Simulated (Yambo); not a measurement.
# SnS2 (Berndtite-2T) (P-3m1) in Yambo: a series of runs, part 2 of 2

Yambo 5.3.0. Earlier steps stand in the parts before.

## 3. Optical spectrum, PBEsol (cell squeezed)

optics1.in reads:

```
optics
chi
Chimod= "HARTREE"
% BndsRnXd
 1 | 38 |
%
NGsBlkXd= 3 Ry
% LongDrXd
 1 | 0 | 0 |
%
% QpntsRXd
 1 | 1 |
%
% EnRngeXd
 0 | 20 | eV
%
% DmRngeXd
 0.1 | 0.1 | eV
%
ETStpsXd= 200
```

scf.in reads:

```
&CONTROL
  calculation = 'scf'
  prefix = 'pwscf'
  outdir = './tmp'
  pseudo_dir = './pseudo'
/
&SYSTEM
  ibrav = 0
  nat = 3
  ntyp = 2
  ecutwfc = 72
  nbnd = 20
  occupations = 'smearing'
  smearing = 'fd'
  degauss = 0.00367493
  force_symmorphic = .true.
/
&ELECTRONS
  conv_thr = 6d-10
  electron_maxstep = 120
  mixing_beta = 0.5
/
ATOMIC_SPECIES
Sn   118.7100 Sn.upf
S     32.0600 S.upf
CELL_PARAMETERS angstrom
   3.4871953720    0.0000000000    0.0000000000
  -1.7435976860    3.0199997801    0.0000000000
   0.0000000000    0.0000000000    5.6232103442
ATOMIC_POSITIONS crystal
Sn     0.0000000000    0.0000000000    0.0000000000
S      0.6666666667    0.3333333333    0.7500000000
S      0.3333333333    0.6666666667    0.2500000000
K_POINTS automatic
12 12 6 0 0 0
```

nscf.in reads:

```
&CONTROL
  calculation = 'nscf'
  prefix = 'pwscf'
  outdir = './tmp'
  pseudo_dir = './pseudo'
/
&SYSTEM
  ibrav = 0
  nat = 3
  ntyp = 2
  ecutwfc = 72
  nbnd = 93
  occupations = 'fixed'
  force_symmorphic = .true.
/
&ELECTRONS
  conv_thr = 1d-08
  diago_full_acc = .true.
  diago_thr_init = 1d-06
/
ATOMIC_SPECIES
Sn   118.7100 Sn.upf
S     32.0600 S.upf
CELL_PARAMETERS angstrom
   3.4871953720    0.0000000000    0.0000000000
  -1.7435976860    3.0199997801    0.0000000000
   0.0000000000    0.0000000000    5.6232103442
ATOMIC_POSITIONS crystal
Sn     0.0000000000    0.0000000000    0.0000000000
S      0.6666666667    0.3333333333    0.7500000000
S      0.3333333333    0.6666666667    0.2500000000
K_POINTS automatic
3 3 2 0 0 0
```

Potentials or basis: PseudoDojo 0.4.1 SR PBEsol standard.

Started as:

```bash
$ OMP_NUM_THREADS=1 pw.x -in scf.in > scf.out
$ OMP_NUM_THREADS=1 pw.x -in nscf.in > nscf.out
$ cd tmp/pwscf.save; p2y; mv SAVE ../..; cd ../..
$ OMP_NUM_THREADS=1 yambo
$ OMP_NUM_THREADS=1 yambo -F optics1.in -J optics1 -C optics1_out
```

Yambo's report:

```text
[... sections 02.01 to 02.04 as in the set-up run ...]

  [02.05] Energies & Occupations
  ==============================

  [X] === General ===
  [X] Electronic Temperature                        :  0.000000  0.000000 [eV K]
  [X] Bosonic    Temperature                        :  0.000000  0.000000 [eV K]
  [X] Finite Temperature mode                       : no
  [X] El. density                                   :  0.43904E+24 [cm-3]
  [X] Fermi Level                                   :  8.595210 [eV]

  [X] === Gaps and Widths ===
  [X] Conduction Band Min                           :  2.123469 [eV]
  [X] Valence Band Max                              :  0.000000 [eV]
  [X] Filled Bands                                  :  13
  [X] Empty Bands                                   :   14   93
  [X] Direct Gap                                    :  2.549054 [eV]
  [X] Direct Gap localized at k                     :  3
  [X] Indirect Gap                                  :  2.123469 [eV]
  [X] Indirect Gap between kpts                     :   1   4
  [X] Last valence band width                       :  1.850306 [eV]
  [X] 1st conduction band width                     :  1.663729 [eV]

 [03] Transferred momenta grid and indexing
 ==========================================

 IBZ Q-points                                      :   6
 BZ  Q-points                                      :  18

 K/Q-points units:
 rlu = crystal or reduced units; cc = cartesian coordinates; iku = interal k-units

 Q [1]          [rlu]:  0.000000  0.000000  0.000000
 Q [2]          [rlu]:  0.000000  0.000000 -0.500000
 Q [3]          [rlu]:  0.11860E-16  0.33333       0.0000
 Q [4]          [rlu]:  0.11860E-16  0.33333     -0.50000
 Q [5]          [rlu]:  0.333333  0.333333  0.000000
 Q [6]          [rlu]:  0.333333  0.333333 -0.500000

 [WARNING] [Xd] User bands 1-38 break level degeneracy

 [04] Dipoles
 ============

  [04.01] Setup: observables and procedures
  =========================================

  [WARNING] [x,Vnl] slows the Dipoles computation. To neglect it rename the ns.kb_pp file
  [WF-Oscillators/G space/Transverse up loader] Normalization (few states)  min/max  :  0.52045E-17   1.0000

  [WR./optics1//ndb.dipoles]------------------------------------------------------
   Brillouin Zone Q/K grids (IBZ/BZ)                :   6  18   6  18
   RL vectors                                       :   5155 [WF]
   Fragmentation                                    : yes
   Electronic Temperature                           :  0.000000 [K]
   Bosonic    Temperature                           :  0.000000 [K]
   DIP band range                                   :    1   38
   DIP band range limits                            :  13  14
   DIP e/h energy range                             : -1.000000 -1.000000 [eV]
   RL vectors in the sum                            :   5155
   [r,Vnl] included                                 : yes
   Bands ordered                                    : yes
   Direct v evaluation                              : no
   Approach used                                    : G-space v
   Dipoles computed                                 : R V P [G-space]
   Wavefunctions                                    : Perdew, Burke & Ernzerhof SOL(X)+Perdew, Burke & Ernzerhof SOL(C)

  [WARNING] [r,Vnl^pseudo] included in position and velocity dipoles.

  [WARNING] In case H contains other non local terms, these are neglected

 [05] Optics
 ===========

 [X-CG] R(p) Tot o/o(of R):   1233   5850    100
```

What came out:

```
Band gap on the k mesh, mean-field level                              : 2.12 eV, indirect (least direct gap 2.55 eV)
Electronic dielectric constant along the field                        : 13.00
Electronic dielectric constant along the field, independent particles : 14.09
```

Dielectric function (along the field direction of the input):
| energy (eV) | real part | imaginary part |
| --- | --- | --- |
| 0.30 | 13.06 | 0.26 |
| 0.80 | 13.42 | 0.29 |
| 1.31 | 14.22 | 0.36 |
| 1.81 | 15.76 | 0.56 |
| 2.31 | 19.40 | 1.56 |
| 2.81 | 18.44 | 14.16 |
| 3.32 | 23.19 | 5.13 |
| 3.82 | 21.32 | 9.02 |
| 4.32 | 9.43 | 10.18 |
| 4.82 | 11.08 | 29.51 |
| 5.33 | -16.80 | 16.65 |
| 5.83 | -16.24 | 14.04 |
| 6.33 | -8.87 | 4.78 |
| 6.83 | -6.08 | 5.25 |
| 7.34 | -5.94 | 5.42 |
| 7.84 | -5.70 | 3.37 |
| 8.34 | -2.23 | 1.96 |
| 8.84 | -2.38 | 5.82 |
| 9.35 | -0.37 | 3.68 |
| 9.85 | -3.48 | 4.51 |
| 10.35 | -4.16 | 5.30 |
| 10.85 | -2.69 | 1.38 |
| 11.36 | -1.98 | 1.89 |
| 11.86 | -1.32 | 2.50 |
| 12.36 | -1.33 | 1.38 |
| 12.86 | -2.42 | 2.04 |
| 13.37 | -1.30 | 1.31 |
| 13.87 | -1.17 | 1.10 |
| 14.37 | -1.53 | 1.32 |
| 14.87 | -0.94 | 0.39 |
| 15.38 | -0.52 | 0.49 |
| 15.88 | -0.37 | 0.75 |
| 16.38 | -0.62 | 1.05 |
| 16.88 | -0.55 | 0.45 |
| 17.39 | -0.40 | 0.54 |
| 17.89 | -0.19 | 0.80 |
| 18.39 | -0.25 | 0.58 |
| 18.89 | -0.54 | 0.42 |
| 19.40 | -0.19 | 0.22 |
| 20.00 | -0.11 | 0.30 |

Caveat: the k mesh is coarse (spacing up to 0.69 Å⁻¹), so the values aren't converged; this k mesh misses the band edges, so its gaps are larger than the crystal's; spectra need much finer meshes, so this one isn't converged; these spectra lack excitons; spin-orbit coupling is left out, which moves the levels of the heavy elements; an odd mesh through Γ misses points on the zone boundary, where band edges often lie.

## 4. Optical spectrum by the Bethe-Salpeter equation, PBEsol (cell squeezed)

bse2.in reads:

```
optics
bse
bss
rim_cut
em1s
RandQpts= 1000000
RandGvec= 50 RL
Chimod= "HARTREE"
% BndsRnXs
 1 | 38 |
%
NGsBlkXs= 5 Ry
% LongDrXs
 1 | 0 | 0 |
%
BSKmod= "SEX"
BSEmod= "retarded"
BSSmod= "d"
% BSEQptR
 1 | 1 |
%
% BSEBands
 12 | 15 |
%
BSENGexx= 20 Ry
BSENGBlk= 5 Ry
% BEnRange
 0 | 20 | eV
%
% BDmRange
 0.1 | 0.1 | eV
%
BEnSteps= 200
% BLongDir
 1 | 0 | 0 |
%
BSEprop= "abs"
WRbsWF
% KfnQP_E
 0.73 | 1.0 | 1.0 |
%
```

scf.in is that of step 3.

nscf.in is that of step 3.

Potentials or basis: PseudoDojo 0.4.1 SR PBEsol standard.

Started as:

```bash
$ OMP_NUM_THREADS=1 pw.x -in scf.in > scf.out
$ OMP_NUM_THREADS=1 pw.x -in nscf.in > nscf.out
$ cd tmp/pwscf.save; p2y; mv SAVE ../..; cd ../..
$ OMP_NUM_THREADS=1 yambo
$ mkdir -p bse2; ln -s $PWD/g0w00/ndb.RIM bse2/
$ OMP_NUM_THREADS=1 yambo -F bse2.in -J bse2 -C bse2_out
$ OMP_NUM_THREADS=1 ypp -J bse2 -C bse2_out -e s -b 1
```

Yambo's report:

```text
[... sections 02.01 to 02.04 as in the set-up run ...]

  [02.05] Energies & Occupations
  ==============================

  [X] === General ===
  [X] Electronic Temperature                        :  0.000000  0.000000 [eV K]
  [X] Bosonic    Temperature                        :  0.000000  0.000000 [eV K]
  [X] Finite Temperature mode                       : no
  [X] El. density                                   :  0.43904E+24 [cm-3]
  [X] Fermi Level                                   :  8.595210 [eV]

  [X] === Gaps and Widths ===
  [X] Conduction Band Min                           :  2.123469 [eV]
  [X] Valence Band Max                              :  0.000000 [eV]
  [X] Filled Bands                                  :  13
  [X] Empty Bands                                   :   14   93
  [X] Direct Gap                                    :  2.549054 [eV]
  [X] Direct Gap localized at k                     :  3
  [X] Indirect Gap                                  :  2.123469 [eV]
  [X] Indirect Gap between kpts                     :   1   4
  [X] Last valence band width                       :  1.850306 [eV]
  [X] 1st conduction band width                     :  1.663729 [eV]

 [03] Transferred momenta grid and indexing
 ==========================================

 [BZ sampling] Q-grid is User defined and/or read from the database

 IBZ Q-points                                      :   6
 BZ  Q-points                                      :  18

 K/Q-points units:
 rlu = crystal or reduced units; cc = cartesian coordinates; iku = interal k-units

 Q [1]          [rlu]:  0.000000  0.000000  0.000000
 Q [2]          [rlu]:  0.000000  0.000000 -0.500000
 Q [3]          [rlu]:  0.11860E-16  0.33333       0.0000
 Q [4]          [rlu]:  0.11860E-16  0.33333     -0.50000
 Q [5]          [rlu]:  0.333333  0.333333  0.000000
 Q [6]          [rlu]:  0.333333  0.333333 -0.500000

  [03.01] X + BSE indexes
  =======================

   [03.01.01] Sigma indexes
   ========================

   [WR./SAVE//ndb.kindx]-----------------------------------------------------------
    Fragmentation                                    : no
    Polarization last K ( bz)                        :  18
    Polarization last K (ibz)                        :   6
    QP states                                        :   1   6
    X grid is uniform                                : yes
    Grids (string)                                   :  X B S
    Grids (int-vector)                               :  1  1  0  1

 [04] Coloumb potential Random Integration (RIM)
 ===============================================

 Summary of Coulomb integrals for non-metallic bands |Q|[au] RIM/Bare

 Q [1] 0.100000E-4 0.987189 * Q [2] 0.295642 0.997127
 Q [3] 0.366989 1.083173 * Q [4] 0.471259 1.046309
 Q [5] 0.635643 1.029032 * Q [6] 0.701033 1.022406

 [WARNING] [Xs] User bands 1-38 break level degeneracy

 [WARNING] [BS] User bands 12-15 break level degeneracy

 [05] External/Internal QP corrections
 =====================================

 [QP_apply] Action to be applied: USER defined scissor

  [05.01]  QP corrections report
  ==============================

  [K+QP] === General ===
[... 118 lines left out ...]
  X energy range                                   :  0.000000  0.000000 eV
  X damping range                                  :  0.001000  0.001000 eV
  Number of frequencies                            :  1
 [X-CG] R(p) Tot o/o(of R):   2351   5850    100
 [X-CG] R(p) Tot o/o(of R):   2362   5850    100
 [X-CG] R(p) Tot o/o(of R):   1512   5850    100
 [X-CG] R(p) Tot o/o(of R):   1508   5850    100

 [08] Bethe Salpeter Equation driver
 ===================================

  [08.01] Bethe Salpeter Equation @q1
  ===================================

   [08.01.01] Transition pre-analysis @q1
   ======================================

   [08.01.02] Transition Groups build-up @q1
   =========================================

   [BSK] Transition groups (total):   6
   [BSK] Size (resonant):   72
   [BSK]         (total):   72
   [BSK] N. of matrices :  1

   [08.01.03] Loading Dipoles @q1
   ==============================

   [08.01.04] Independent Particles properties @q1
   ===============================================

   [08.01.05] BSE Kernel @q1 (Resonant CORRRELATION EXCHANGE)
   ==========================================================

   [BSE] Exchange components :   615
   [BSE] Correlation components :    85   537

    [08.01.05.01] Screened interaction header I/O
    =============================================

    [08.01.05.02] Main kernel loop
    ==============================

    [WR./bse2//ndb.BS_Q1_CPU_0]-----------------------------------------------------
     Brillouin Zone Q/K grids (IBZ/BZ)                :   6  18   6  18
     RL vectors                                       :   5155 [WF]
     Coulomb cutoff potential                         : none
     Parallel CPUs
     Parallel Roles
     Fragmentation                                    : no
     BS kernel          wavefunctions                 : Perdew, Burke & Ernzerhof SOL(X)+Perdew, Burke & Ernzerhof SOL(C)
     Static diel. fun.  energies                      : Perdew, Burke & Ernzerhof SOL(X)+Perdew, Burke & Ernzerhof SOL(C)
     wavefunctions                                    : Perdew, Burke & Ernzerhof SOL(X)+Perdew, Burke & Ernzerhof SOL(C)
     [K] Identifier                                   :   4872
     [K] Dimension                                    :   72
     [K] Bands                                        :  12  15
     [K] Exchange                                     : yes [res]
     [K] Correlation                                  : yes [res]
     [K] Kernel`s coupling                            : no
     [K] Exchange                                     : no [cpl]
     [K] Correlation                                  : no [cpl]
     [K] W interaction is bare                        : no
     [K] ALDA kernel in R-space                       : no
     [K] RL vectors                                   :   615 [exchange]
     [K] RL vectors                                   :   85 [correlation]
     [K] E/h energy range                             : -1.000000 -1.000000 [eV]
     [K] Coupling range                               :  100.0000  100.0000 [o/o]
     [W] Interaction is diagonal                      : no
     [W] Matrix size                                  :   85
     [W] Bands                                        :    1   38
     [W] e/h energy range                             : -1.000000 -1.000000 [eV]
     [W] Poles                                        :  100.0000 [o/o]
     [W] RL vectors in the sum                        :   5155
     [W] [r,Vnl] included                             : yes
     [W] Field direction                              :  0.100000E-4   0.00000      0.00000
     [W] Coulomb Cutoff                               : none
     [W] Hxc Kernel                                   : HARTREE
     [RIM] RL components                              :   55 [col]
     [RIM] Random points                              :  1000000 [col]
     [SOC] Perturbative SOC                           : no
     [K] Kernel long-range exchange                   : BAR

    [08.01.05.03] Wave-Function Phases
    ==================================

    [BSE] WF phases found       :  57.63889 [o/o]

   [08.01.06] BSE solver(s) @q1
   ============================

   [08.01.07] Diago Solver @q1
   ===========================

   [WR./bse2//ndb.BS_diago_Q1]-----------------------------------------------------
    BS kernel          energies                      : Perdew, Burke & Ernzerhof SOL(X)+Perdew, Burke & Ernzerhof SOL(C)+ user defined corrections @E
    [K] Identifier                                   :   4872
    [K] Dimension                                    :   72
    [K] Bands                                        :  12  15
    [K] Exchange                                     : yes [res]
    [K] Correlation                                  : yes [res]
    [K] Kernel`s coupling                            : no
    [K] Exchange                                     : no [cpl]
    [K] Correlation                                  : no [cpl]
    [K] W interaction is bare                        : no
    [K] ALDA kernel in R-space                       : no
    [K] RL vectors                                   :   615 [exchange]
    [K] RL vectors                                   :   85 [correlation]
    [K] E/h energy range                             : -1.000000 -1.000000 [eV]
    [K] Coupling range                               :  100.0000  100.0000 [o/o]
    [W] Interaction is diagonal                      : no
    [W] Matrix size                                  :   85
    [W] Bands                                        :    1   38
    [W] e/h energy range                             : -1.000000 -1.000000 [eV]
    [W] Poles                                        :  100.0000 [o/o]
    [W] RL vectors in the sum                        :   5155
    [W] [r,Vnl] included                             : yes
    [W] Field direction                              :  0.100000E-4   0.00000      0.00000
    [W] Coulomb Cutoff                               : none
    [W] Hxc Kernel                                   : HARTREE
    [RIM] RL components                              :   55 [col]
    [RIM] Random points                              :  1000000 [col]
    [SOC] Perturbative SOC                           : no
    [K] Kernel long-range exchange                   : BAR
    [BSS] Eigenstates included                       : yes
    [BSS] Field direction                            :  0.100000E-4   0.00000      0.00000
    [BSS] Eigenstates computed                       :   72
    [BSS] Number of BSE matrices                     :  1
```

Hardware: 1 thread of Arm Neoverse V1, shared host.

What came out:

| Item | Value |
| --- | --- |
| Band gap on the k mesh, mean-field level | 2.12 eV, indirect (least direct gap 2.55 eV) |
| Exciton binding energy | 0.45 eV |
| Lowest exciton energy | 2.83 eV |
| Lowest bright exciton energy | 3.04 eV |

Dielectric function (along the field direction of the input):
```
energy (eV)  real part  imaginary part
       0.30       6.49            0.02
       0.90       6.73            0.06
       1.61       7.41            0.15
       2.31       9.12            0.41
       3.02      13.12           10.55
       3.62       4.80            3.32
       4.32      17.42           25.56
       5.03       8.61            4.18
       5.73     -16.26            6.56
       6.33      -7.84            3.66
       7.04      -4.68            0.54
       7.74      -2.65            0.19
       8.44      -1.66            0.11
       9.05      -1.12            0.08
       9.75      -0.60            0.13
      10.45      -0.55            0.07
      11.16      -0.25            0.03
      11.76      -0.09            0.02
      12.46       0.06            0.02
      13.17       0.18            0.01
      13.87       0.27            0.01
      14.47       0.34            0.01
      15.18       0.41            0.01
      15.88       0.47            0.01
      16.58       0.51            0.01
      17.19       0.55            0.01
      17.89       0.59            0.01
      18.59       0.62            0.00
      19.30       0.65            0.00
      20.00       0.68            0.00
```

Lowest exciton energies (eV): 2.83, 2.89, 2.89, 3.04, 3.04, 3.04, 3.27, 3.30

Excitons:
```tsv
energy (eV)	strength (relative to the strongest)
2.827	1e-10
2.887	1.8e-07
2.893	2.5e-07
3.037	0.058
3.037	0.2
3.041	0.00023
3.274	7.1e-06
3.302	2.2e-06
3.304	8e-06
3.325	1.3e-10
3.343	4e-06
3.343	6e-05
```

Caveat: the k mesh is coarse (spacing up to 0.69 Å⁻¹), so the values aren't converged; this k mesh misses the band edges, so its gaps are larger than the crystal's; the scissor is the correction of the direct gap in an earlier G0W0 run on the same states; exciton energies and binding change strongly with the k mesh and aren't converged on this one; spectra need much finer meshes, so this one isn't converged; spin-orbit coupling is left out, which moves the levels of the heavy elements; an odd mesh through Γ misses points on the zone boundary, where band edges often lie.
